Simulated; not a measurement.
# GaAs (F-43m) in the unnamed code: settings compared

Aim: see how the results for GaAs move with the level of theory and the settings. Levels: HSE06+D3(BJ), HSE06. Tasks: single point.

Program: the unnamed code. These are calculated values, not measurements. Logs are shortened: lines on timing, memory, paths and dates and some standing lists are left out, and cuts for length are marked.

**1. The structure**

It takes space group F-43m (No. 216, cubic). Conventional cell: a = 5.654 Å, b = 5.654 Å, c = 5.654 Å, α = 90.00°, β = 90.00°, γ = 90.00°. Around As (site symmetry -43m) lie 4 Ga at 2.45 Å. Ga (site symmetry -43m) has 4 As at 2.45 Å as nearest neighbours.

**2. Single point, HSE06+D3(BJ) (another cell of the same crystal, with 2 atoms)**

Contents of input.yaml:

```yaml
crystal:
  lattice:
    - [3.99776961, 0.0, 0.0]
    - [1.998884805, 3.4621700407, 0.0]
    - [1.998884805, 1.1540566802, 3.2641652179]
  atoms:
    - { symbol: As, position: [0.75, 0.75, 0.75] }
    - { symbol: Ga, position: [0.0, 0.0, 0.0] }
hamiltonian:
  xc: hse06
  pseudopotentials: { kind: paw }
  dispersion: d3bj
kpoints:
  mp_grid: { grid: [4, 4, 4] }
scf:
  occupations: { method: gaussian, width: 0.05 }
output:
  forces: true
  stress: true
  eigenvalues: true
  write_density: true
  write_potential: true
  elf: true
  volumetric_format: npy
```

Potentials or basis: unnamed-code PAW.

The run is started by

```bash
$ dft run input.yaml --threads 2 --pin off --max-ram 5632MiB --backend cpu --events-out ev --progress --plain --runs-dir out
```

Output:

```text
Warning: output.stress: scf.convergence.dr2_threshold = 1e-7 eV (the SCF's general default) is looser than the 2e-10 eV advised for a printed stress (1e-10 eV for each atom of the cell: 2). What an SCF threshold leaves in a stress goes as its square root, and in the free energy as the threshold itself, and one threshold admits the most on a small cell: of the crystals measured, under no hybrid functional and no lock of the moments, on runs that ended without the residual-converged pass, on stresses that held no estimate of that error, the worst erred by over 100 MPa in a component at 1e-7 eV an atom and by under 5 at 1e-10. Set scf.convergence.dr2_threshold to 2e-10 eV or tighter. The threshold is an SCF's pass mark: one that does not reach it within its budget of iterations ends unconverged, or closes short of it on a stop that the run arms, and scf.convergence.dr2_threshold's page says what that costs each kind of run
Warning: output.stress: scf.exx.energy_threshold = 1e-6 eV is looser than the 2e-8 eV advised for a stress under a hybrid functional (1e-8 eV for each atom of the cell: 2). Every SCF of the exchange loop can meet its threshold on dr2 while the loop round them stops early: no threshold on dr2 bounds what that leaves in the stress. Set scf.exx.energy_threshold to 2e-8 eV or tighter. The threshold is the loop's pass mark: a loop that does not reach it within its budget of cycles ends unconverged, and scf.exx.energy_threshold's page has the law
Warning: RAYON_NUM_THREADS=2 ignored (pool sized by the plan → 2); use --threads N
Engine: dft, x86_64-unknown-linux-gnu
Pseudopotentials: kind: paw
Pseudopotential: As, paw, valence charge 15, recommended cutoff 420 eV (normal), As.paw
Pseudopotential: Ga, paw, valence charge 13, recommended cutoff 420 eV (normal), Ga.paw
Functional definition: HSE06
  parameter a = 0.25
  parameter omega = 0.11/bohr
  exchange = pbe_x - a*pbe_x_sr(omega) + a*exact_x_sr(omega)
  correlation = pbe_c
Crystal: 2 atoms, lattice volume = 45.179 Å³
Basis set: ecut = 420 eV, 893 PW (Γ), exchange–correlation on 54×54×54 points (8 copies of the dense FFT grid, shifted against one another)
Bands: 18, of which v1, the nominal top of the filled ones, is band 14 counted from 1 (13 counted from 0)
Symmetry: 24 space group operations
Space group: F-43m (ITA 216), of the structure as read, at distance tolerance 3.6e-5 Å
k-points: 8 of 64 (time reversal used)
Non-local potential: As, projectors of the file, l = 0: 2, l = 1: 2, l = 2: 3, l = 3: 1
Non-local potential: Ga, projectors of the file, l = 0: 2, l = 1: 2, l = 2: 3, l = 3: 1
PAW form: soft (Blöchl's): semilocal exchange-correlation on the pseudo side does not see the compensation charge
PAW frozen core: As, regenerated for the run's functional, and the local potential with it (the file was generated under x = pbe(κ = 0.804, μ = 0.2195149727645171), c = pbe(β = 0.06672455060314922))
PAW frozen core: Ga, regenerated for the run's functional, and the local potential with it (the file was generated under x = pbe(κ = 0.804, μ = 0.2195149727645171), c = pbe(β = 0.06672455060314922))
PAW one-centre angular grid: As, 590 points (default); XC on 64 Gauss nodes
PAW one-centre angular grid: Ga, 590 points (default); XC on 64 Gauss nodes
Initial density: superposition of atomic densities (neutral atoms: chi_scale 0, normalization atom), corrected by the library's trained network
Initial wavefunctions: pseudopotential atomic-orbital guess
Functional: x = pbe(κ = 0.804, μ = 0.2195149727645171), c = pbe(β = 0.06672455060314922), warm-up for x = pbe(κ = 0.804, μ = 0.2195149727645171) + 0.25 (exact − pbe) at short range (hse, ω = 0.20786987370883472 Å⁻¹), c = pbe(β = 0.06672455060314922); HSE06 as pw.x's `hse` composes it (authors' and Libxc's form: `xc: wpbeh`)
SCF iter   1: F=—  HF=-8640.487917 eV  |F-HF|=—  |Δ(HF+E_count)|=         —  Δρ=1.59e-3  dr2=4.81e-4  ethr=1.77e-3  ⟨swp⟩=5.8  Hψ=553  notcnv=0
preconditioner: auto → none  [insulator: Δε(μ)=0.511 eV  Ē_g=15.415 eV  σ=0.050 eV  W_gap=1.00  n_scr=14 (ndim 8)  ℏωp=23.4 eV  f_vac=0.086  D(μ)=0.00/eV (n_scr^D=0)]
[... 23 lines left out ...]
preconditioner: auto → none  [insulator: Δε(μ)=1.473 eV  Ē_g=17.965 eV  σ=0.050 eV  W_gap=1.00  n_scr=14 (ndim 8)  ℏωp=23.4 eV  f_vac=0.088  D(μ)=0.00/eV (n_scr^D=0)]
SCF iter   2: F=—  HF=-8642.275950 eV  |F-HF|=—  |Δ(HF+E_count)|=   9.97e-7  Δρ=2.91e-5  dr2=3.17e-7  ethr=5.29e-9  ⟨swp⟩=4.0  Hψ=477  notcnv=0
SCF iter   3: F=—  HF=-8642.275951 eV  |F-HF|=—  |Δ(HF+E_count)|=   7.28e-7  Δρ=1.59e-5  dr2=1.25e-7  ethr=6.55e-10  ⟨swp⟩=3.0  Hψ=372  notcnv=0
SCF iter   4: F=—  HF=-8642.275951 eV  |F-HF|=—  |Δ(HF+E_count)|=   2.57e-8  Δρ=1.31e-6  dr2=1.89e-9  ethr=3.85e-10  ⟨swp⟩=3.0  Hψ=286  notcnv=0
SCF iter   5: F=-8642.275951 eV  HF=-8642.275951 eV  |F-HF|=4.66e-9  |Δ(HF+E_count)|=   7.79e-9  Δρ=9.48e-7  dr2=1.80e-9  ethr=1.09e-12  ⟨swp⟩=4.0  Hψ=491  notcnv=0
SCF 3 converged in 5 iterations: F = -8642.275951 eV  dr2 = 1.80e-9
hybrid outer 2: dexx = +9.362e-7 eV, tail = 4.67e-8 eV, Δε = 2.87e-3 eV (about 1.20e-4 eV left of the loop's levels)
hybrid SCF converged: 2 outer / 12 inner (+3 warm-up), last move |dexx| = 9.36e-7 eV, tail = 4.67e-8 eV
Stability not checked: this state was not tested for a lower state beside it, because the functional holds exact exchange (a hybrid, or Hartree-Fock), whose exchange loop this test does not read (fock_operator; see scf.lower_state_search)
Free energy (F): -8642.275951 eV
Frozen-core exchange: fock
Harris-Foulkes:  -8642.275951 eV  (|F-HF|=4.66e-9)
Internal energy: -8642.275951 eV  (E = F + TS)
E sigma→0 (E₀):  -8642.275951 eV
Fermi energy:    8.527423 eV
--- Per-component energies (eV) ---
  E_band       = -386.388985
  E_kinetic    = 218.102950
  E_local      = -3921.359590  (includes V_loc(G=0)·N_el)
  E_nonlocal   = -244.353714
  E_hartree    = 1981.008020
  E_xc         = -119.318061
  E_vxc        = -109.944253  (∫ρ·V_xc dr)
  E_exx        = -109.414550  (= α·E_x^exact, valence–valence)
  E_paw        = -3746.738784  (= ΣΔE_a)
  E_vpaw       = -72.021503  (= ΣTr[D̂ρ^β])
  E_aug_tail   = -0.000141  (compensation charges beyond the density's cutoff)
  E_ewald      = -2698.727786
  E_disp       = -0.826299  (pairwise vdW)
  E_core_change = -0.647998  (= ΣΔE_core)
  E_smearing   = -0.000000  (= −TS)
  E_closure    = 0.000000  (closes the sum)
  Σ components = -8642.275951   (vs F -8642.275951, Δ=-1.82e-12)
--- Forces (eV/Å), atoms counted from 1 ---
  atom   1  As    -0.00000000    -0.00000000     0.00000000
  atom   2  Ga     0.00000000     0.00000000    -0.00000000
  max |Σ_I F_I| component: 6.45e-17 eV/Å
--- Stress (GPa, compression-positive) ---
       -1.512907      -0.000000       0.000000
       -0.000000      -1.512907       0.000000
       -0.000000       0.000000      -1.512907
  P = ⅓ Tr σ = -1.5129 GPa (-15.129 kbar)
--- Band table (eV; the first three rows and the last of 8) ---
  k-point 0: bands = ["-30.6876", "-30.6876", "-30.6876", "-30.6762", "-30.6762", "-9.6548", "-9.6548", "-9.6548", "-9.5738", "-9.5738", "-6.1383", "7.7898", "7.7898", "7.7898", "9.2633", "12.3313", "12.3313", "12.3313"]
  k-point 1: bands = ["-30.6874", "-30.6872", "-30.6872", "-30.6761", "-30.6761", "-9.6809", "-9.6445", "-9.6445", "-9.5738", "-9.5738", "-5.3903", "3.4108", "7.0676", "7.0676", "10.0760", "13.2488", "13.2488", "14.7418"]
  k-point 2: bands = ["-30.6873", "-30.6868", "-30.6868", "-30.6759", "-30.6759", "-9.7057", "-9.6365", "-9.6365", "-9.5715", "-9.5715", "-4.2115", "0.5902", "6.5573", "6.5573", "9.5862", "13.2527", "13.2527", "16.4412"]
  k-point 7: bands = ["-30.6873", "-30.6869", "-30.6859", "-30.6762", "-30.6756", "-9.7228", "-9.6264", "-9.6136", "-9.5842", "-9.5708", "-3.3229", "0.6321", "3.9669", "4.2008", "13.2574", "13.4354", "14.1857", "14.6591"]
```

v_z.tsv:

```text
# z_ang	v_es[eV]	v_tot[eV]
# format = dft-planar-average/11
# xc	hse06
# density_cutoff_ev	1680
# datasets	As=:simpson_from_first_knot:soft:fock:shift=0	Ga=:simpson_from_first_knot:soft:fock:shift=0
# lattice	3.997769610	0.000000000	0.000000000
# lattice	1.998884805	3.462170041	0.000000000
# lattice	1.998884805	1.154056680	3.264165218
# sites	2
# site	33	5.996654415	3.462170041	2.448123913
# site	31	0.000000000	0.000000000	0.000000000
0.000000	2.528268e0	-6.548737e0
0.148066	3.461215e0	-5.273242e0
0.296131	4.337812e0	-3.974718e0
0.444197	5.137485e0	-2.689962e0
0.592262	5.989128e0	-1.305720e0
0.740328	6.952171e0	1.892004e-1
[... 19 lines left out ...]
3.701639	1.510884e0	-7.993017e0
3.849704	1.790512e0	-7.540718e0
```

Run time: 10 s. Hardware: 2 threads of Intel Xeon Platinum 8488C (Sapphire Rapids), shared host; peak memory 0.78 GiB.

What came out:

```yaml
Free_energy: -8642.2760 eV
Pressure: -1.5 GPa
Band_gap_on_the_k_mesh: 1.47 eV, direct
```

Caveat: the k mesh is coarse (spacing up to 0.48 Å⁻¹), so the values aren't converged, least of all with exact exchange; the PAW data sets come from PBE, with cores solved anew for the run's functional, which leaves a small shift of forces and pressure; the thresholds are loose for stress. A k mesh can miss the band edges.

**3. Single point, HSE06, spin-orbit coupling, no magnetisation**

Contents of input.yaml:

```yaml
crystal:
  lattice:
    - [0.0, 2.82685, 2.82685]
    - [2.82685, 0.0, 2.82685]
    - [2.82685, 2.82685, 0.0]
  atoms:
    - { symbol: As, position: [0.75, 0.75, 0.75] }
    - { symbol: Ga, position: [0.0, 0.0, 0.0] }
hamiltonian:
  xc: hse06
  pseudopotentials: { kind: paw_fr }
magnetization:
  noncollinear: true
  spin_orbit: true
kpoints:
  mp_grid: { grid: [4, 4, 4] }
scf:
  occupations: { method: fermi_dirac, width: 0.05 }
output:
  forces: true
  stress: true
  eigenvalues: true
```

Potentials or basis: unnamed-code PAW.

The run is started by

```bash
$ dft run input.yaml --threads 2 --pin off --max-ram 5632MiB --backend cpu --events-out ev --progress --plain --runs-dir out
```

Output:

```text
Warning: output.stress: scf.convergence.dr2_threshold = 1e-7 eV (the SCF's general default) is looser than the 2e-10 eV advised for a printed stress (1e-10 eV for each atom of the cell: 2). What an SCF threshold leaves in a stress goes as its square root, and in the free energy as the threshold itself, and one threshold admits the most on a small cell: of the crystals measured, under no hybrid functional and no lock of the moments, on runs that ended without the residual-converged pass, on stresses that held no estimate of that error, the worst erred by over 100 MPa in a component at 1e-7 eV an atom and by under 5 at 1e-10. Set scf.convergence.dr2_threshold to 2e-10 eV or tighter. The threshold is an SCF's pass mark: one that does not reach it within its budget of iterations ends unconverged, or closes short of it on a stop that the run arms, and scf.convergence.dr2_threshold's page says what that costs each kind of run
Warning: output.stress: scf.exx.energy_threshold = 1e-6 eV is looser than the 2e-8 eV advised for a stress under a hybrid functional (1e-8 eV for each atom of the cell: 2). Every SCF of the exchange loop can meet its threshold on dr2 while the loop round them stops early: no threshold on dr2 bounds what that leaves in the stress. Set scf.exx.energy_threshold to 2e-8 eV or tighter. The threshold is the loop's pass mark: a loop that does not reach it within its budget of cycles ends unconverged, and scf.exx.energy_threshold's page has the law
Warning: RAYON_NUM_THREADS=2 ignored (pool sized by the plan → 2); use --threads N
[... 1 set-up line as earlier in the session ...]
Pseudopotentials: kind: paw_fr
Pseudopotential: As, paw_fr, valence charge 15, recommended cutoff 420 eV (normal), As.paw#standard-fr
[... 97 lines left out ...]
        1.431856      -0.000000      -0.000000
        0.000000       1.431856       0.000000
       -0.000000       0.000000       1.431856
  P = ⅓ Tr σ = 1.4319 GPa (14.319 kbar)
--- Band table (eV; the first three rows and the last of 8) ---
  k-point 0: bands = ["-31.1199", "-31.1199", "-31.1199", "-31.1199", "-30.3788", "-30.3788", "-30.3719", "-30.3719", "-30.3719", "-30.3719", "-9.9084", "-9.9084", "-9.9084", "-9.9084", "-9.4635", "-9.4635", "-9.4095", "-9.4095", "-9.4095", "-9.4095", "-6.1370", "-6.1370", "7.5478", "7.5478", "7.9088", "7.9088", "7.9088", "7.9088", "9.2641", "9.2641", "12.2038", "12.2038", "12.3933", "12.3933", "12.3933", "12.3933"]
  k-point 1: bands = ["-31.1198", "-31.1198", "-31.1196", "-31.1196", "-30.3785", "-30.3785", "-30.3719", "-30.3719", "-30.3715", "-30.3714", "-9.9134", "-9.9134", "-9.9091", "-9.9029", "-9.4645", "-9.4645", "-9.4196", "-9.4196", "-9.4048", "-9.3981", "-5.3888", "-5.3888", "3.4083", "3.4083", "6.9522", "6.9522", "7.1779", "7.1812", "10.0752", "10.0752", "13.1874", "13.1874", "13.3079", "13.3088", "14.7433", "14.7433"]
  k-point 2: bands = ["-31.1197", "-31.1197", "-31.1192", "-31.1192", "-30.3781", "-30.3781", "-30.3719", "-30.3719", "-30.3710", "-30.3710", "-9.9196", "-9.9196", "-9.9039", "-9.9039", "-9.4639", "-9.4639", "-9.4287", "-9.4287", "-9.3929", "-9.3929", "-4.2095", "-4.2095", "0.5889", "0.5889", "6.4435", "6.4435", "6.6669", "6.6669", "9.5861", "9.5861", "13.2120", "13.2120", "13.2917", "13.2917", "16.4410", "16.4410"]
  k-point 7: bands = ["-31.1195", "-31.1193", "-31.1193", "-31.1191", "-30.3780", "-30.3777", "-30.3714", "-30.3714", "-30.3713", "-30.3712", "-9.9519", "-9.9179", "-9.8896", "-9.8823", "-9.5064", "-9.4294", "-9.4274", "-9.4124", "-9.3977", "-9.3954", "-3.3236", "-3.3179", "0.5998", "0.6621", "3.8923", "4.0277", "4.1822", "4.2261", "13.2059", "13.2580", "13.4058", "13.5111", "14.1344", "14.2311", "14.6579", "14.6637"]
```

It took 99 s on 2 threads of Intel Xeon Platinum 8259CL at 2.50GHz (Skylake/Cascade Lake), shared host; peak memory 1.1 GiB.

Results:

```
Free energy            : -8640.1035 eV
Pressure               : 1.4 GPa
Band gap on the k mesh : 1.36 eV, direct
```

Levels at points of the mesh, in eV from the valence-band top:
```
             k point  band 24  band 25  band 26  band 27  band 28  band 29  band 30  band 31  band 32  band 33
  (0.00, 0.00, 0.00)    -0.36     0.00     0.00     0.00     0.00     1.36     1.36     4.29     4.29     4.48
 (0.00, 0.00, -0.50)    -7.32    -1.47    -1.47    -1.24    -1.24     1.68     1.68     5.30     5.30     5.38
(0.00, -0.50, -0.50)    -7.50    -3.07    -3.07    -2.98    -2.98     1.96     1.96     2.23     2.23    11.37
```

Caveat: the k mesh is coarse (spacing up to 0.48 Å⁻¹), so the values aren't converged, least of all with exact exchange; the PAW data sets come from PBE, with cores solved anew for the run's functional, which leaves a small shift of forces and pressure; the thresholds are loose for stress.
